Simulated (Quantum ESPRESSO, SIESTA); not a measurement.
Given: the input of a run of Quantum ESPRESSO 7.5 on CSO. The cell comes from a database or a generator and needn't be the stable form of this composition.

Contents of pw.in:

```
&CONTROL
  calculation = 'scf'
  prefix = 'pwscf'
  outdir = './tmp'
  pseudo_dir = './pseudo'
  tprnfor = .true.
  tstress = .true.
  disk_io = 'low'
/
&SYSTEM
  ibrav = 0
  celldm(1) = 8
  nat = 3
  ntyp = 3
  ecutwfc = 45
  ecutrho = 360
  nbnd = 14
  occupations = 'smearing'
  smearing = 'fd'
  degauss = 0.00367493
/
&ELECTRONS
  conv_thr = 6d-10
  electron_maxstep = 120
  mixing_beta = 0.5
/
ATOMIC_SPECIES
S     32.0600 s_pbesol_v1.4.uspp.F.UPF
O     15.9990 o_pbesol_v1.2.uspp.F.UPF
C     12.0110 c_pbesol_v1.2.uspp.F.UPF
CELL_PARAMETERS alat
  0.6143301209915  -0.8569579635264   0.0000000000000
  0.6143301209915   0.8569579635264   0.0000000000000
 -0.2199145155957   0.0000000000000   0.9783166476814
ATOMIC_POSITIONS crystal
S      0.3116820000    0.3116820000    0.9985050000
O      0.7837420000    0.7837420000    0.4364290000
C      0.5803870000    0.5803870000    0.2483450000
K_POINTS automatic
7 7 7 0 0 0
```

Contents of pp_density.in:

```
&INPUTPP
  prefix = 'pwscf'
  outdir = './tmp'
  filplot = 'density.dat'
  plot_num = 0
/
&PLOT
  nfile = 1
  filepp(1) = 'density.dat'
  iflag = 3
  output_format = 6
  fileout = 'density.cube'
/
```

Contents of pp_potential.in:

```
&INPUTPP
  prefix = 'pwscf'
  outdir = './tmp'
  filplot = 'potential.dat'
  plot_num = 11
/
&PLOT
  nfile = 1
  filepp(1) = 'potential.dat'
  iflag = 3
  output_format = 6
  fileout = 'potential.cube'
/
```

Potentials or basis: GBRV 1.5 PBEsol.

The run is started by

```console
$ OMP_NUM_THREADS=1 mpirun -n 2 pw.x -nk 2 -in pw.in > pw.out
$ OMP_NUM_THREADS=1 mpirun -n 1 pp.x -in pp_density.in > pp_density.out
$ OMP_NUM_THREADS=1 mpirun -n 1 pp.x -in pp_potential.in > pp_potential.out
```

**Question.** Set up the same calculation for SIESTA 5.4.2. Potentials or basis there: files PseudoDojo sr-pbesol-0.4.1-standard, DZP (energy shift 0.003 Ry).

**Answer.** As run (cutoffs and basis follow the program's own potentials, and thresholds, step limits or extra output files can differ):

Contents of CSO.fdf:

```
SystemName                      CSO
SystemLabel                     CSO
NumberOfSpecies                 3
NumberOfAtoms                   3
%block ChemicalSpeciesLabel
  1  16 S
  2   8 O
  3   6 C
%endblock ChemicalSpeciesLabel

LatticeConstant                 1.0 Ang
%block LatticeVectors
     2.6007160000    -3.6278610000     0.0000000000
     2.6007160000     3.6278610000     0.0000000000
    -0.9309900000     0.0000000000     4.1416230000
%endblock LatticeVectors
AtomicCoordinatesFormat         Fractional
%block AtomicCoordinatesAndAtomicSpecies
     0.3116820000     0.3116820000     0.9985050000  1  S
     0.7837420000     0.7837420000     0.4364290000  2  O
     0.5803870000     0.5803870000     0.2483450000  3  C
%endblock AtomicCoordinatesAndAtomicSpecies

%block kgrid.MonkhorstPack
    7   0   0  0.0
    0   7   0  0.0
    0   0   7  0.0
%endblock kgrid.MonkhorstPack
XC.Functional                   GGA
XC.Authors                      PBEsol
PAO.BasisSize                   DZP
PAO.EnergyShift                 0.003 Ry
Mesh.Cutoff                     800 Ry
OccupationFunction              FD
ElectronicTemperature           0.05 eV
MaxSCFIterations                120
SCF.MustConverge                false
SCF.Mixer.Method                Pulay
SCF.Mixer.Weight                0.25
SCF.Mixer.History               8
SCF.DM.Tolerance                5.0e-05
SCF.H.Tolerance                 1.0e-03 eV
WriteForces                     true
Charge.Mulliken                 end
Charge.Hirshfeld                end
Charge.Voronoi                  end
SaveRho                         true
SaveElectrostaticPotential      true
```

Potentials or basis: PseudoDojo 0.4 standard (PBEsol files), converted to PSML, two zetas on semicore shells, DZP (energy shift 0.003 Ry).

Launch:

```bash
$ siesta < CSO.fdf > CSO.out 2>&1
```

Both were run:

|  | Quantum ESPRESSO | SIESTA |
| --- | --- | --- |
| Pressure | -0.5 GPa | 2.0 GPa |

Pressure is positive in compression.

Wall-clock times with 3 atoms in the input: PBEsol single point in Quantum ESPRESSO, 31 s on 2 MPI ranks of Intel Xeon 6975P-C (Granite Rapids). The times give a sense of scale. The hosts were shared, so the times are rough.
